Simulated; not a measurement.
## ¹⁷O NMR of the central transition in Na2MoO4

Cell: a structure deposited in the COD.

Space group Fd-3m:1 (No. 227); a = 9.1089 Å.

```
site  Wyckoff  site symmetry       x       y       z
  Na      16c           .-3m  0.6250  0.6250  0.1250
  Mo       8b           -43m  0.0000  0.0000  0.5000
   O      32e            .3m  0.8877  0.8877  0.3877
```

One atom of each set is listed; the run and its k-mesh use a cell of 14 atoms with edges of 6.44, 6.44, 6.44 Å.

All values are calculated (DFT, PBE, plane waves and PAW, scalar-relativistic, 420 eV cutoff, Γ-centred 4×4×4 k-points, Fermi–Dirac smearing 0.02 eV), not measured.

¹⁷O has I = 5/2 and Q = -25.58 mb (Pyykkö 2018); at 11.7 T its Larmor frequency is ν₀ = 67.6 MHz. Only the quadrupole interaction is simulated: positions count from each site's isotropic chemical shift, and J coupling is left out, as are shift anisotropy and dipolar coupling, which fast spinning averages.

(1) Simulate the second-order pattern (fast magic-angle spinning, Gaussian broadening 0.02 kHz) of site O (1 Mo at 1.77 Å; also 3 Na at 2.40 Å).

Answers

(1) The calculation gives C_Q = -1.44 MHz and η = 0.00, so ν_Q = 0.216 MHz and the centre of gravity lies at -2.72 ppm (-0.183 kHz).

```json
{"offset (kHz)": "-0.4784", "height": "0"}
{"offset (kHz)": "-0.4671", "height": "1"}
{"offset (kHz)": "-0.4559", "height": "3"}
{"offset (kHz)": "-0.4447", "height": "5"}
{"offset (kHz)": "-0.4334", "height": "5"}
{"offset (kHz)": "-0.4222", "height": "5"}
{"offset (kHz)": "-0.4109", "height": "5"}
{"offset (kHz)": "-0.3997", "height": "5"}
{"offset (kHz)": "-0.3885", "height": "5"}
{"offset (kHz)": "-0.3772", "height": "6"}
{"offset (kHz)": "-0.3660", "height": "6"}
{"offset (kHz)": "-0.3548", "height": "6"}
{"offset (kHz)": "-0.3435", "height": "6"}
{"offset (kHz)": "-0.3323", "height": "6"}
{"offset (kHz)": "-0.3211", "height": "6"}
{"offset (kHz)": "-0.3098", "height": "8"}
{"offset (kHz)": "-0.2986", "height": "23"}
{"offset (kHz)": "-0.2874", "height": "64"}
{"offset (kHz)": "-0.2761", "height": "76"}
{"offset (kHz)": "-0.2649", "height": "58"}
{"offset (kHz)": "-0.2536", "height": "47"}
{"offset (kHz)": "-0.2424", "height": "42"}
{"offset (kHz)": "-0.2312", "height": "40"}
{"offset (kHz)": "-0.2199", "height": "38"}
{"offset (kHz)": "-0.2087", "height": "37"}
{"offset (kHz)": "-0.1975", "height": "37"}
{"offset (kHz)": "-0.1862", "height": "36"}
{"offset (kHz)": "-0.1750", "height": "36"}
{"offset (kHz)": "-0.1638", "height": "37"}
{"offset (kHz)": "-0.1525", "height": "38"}
{"offset (kHz)": "-0.1413", "height": "40"}
{"offset (kHz)": "-0.1300", "height": "42"}
{"offset (kHz)": "-0.1188", "height": "45"}
{"offset (kHz)": "-0.1076", "height": "50"}
{"offset (kHz)": "-0.0963", "height": "58"}
{"offset (kHz)": "-0.0851", "height": "76"}
{"offset (kHz)": "-0.0739", "height": "100"}
{"offset (kHz)": "-0.0626", "height": "70"}
{"offset (kHz)": "-0.0514", "height": "15"}
{"offset (kHz)": "-0.0402", "height": "1"}
```

An axis of threefold or higher order runs through O, so V_zz lies along it and η is zero.

The largest force is 0.5 eV/Å, so the atoms aren't at the calculated equilibrium and relaxing them would move these values. Without spin–orbit coupling (the program notes it for Mo) the gradients can shift by some per cent, and by up to a factor of two, as the program warns.

The run behind this (14 atoms in its input) took 7.9 s of wall time on one thread of Intel Xeon Platinum 8375C (Ice Lake). The command was `dft run input.yaml --threads 1 --pin off --max-ram 2560MiB --backend cpu --events-out ev --progress --plain --runs-dir out`. The host was shared, so the time is rough. The program was a development build.
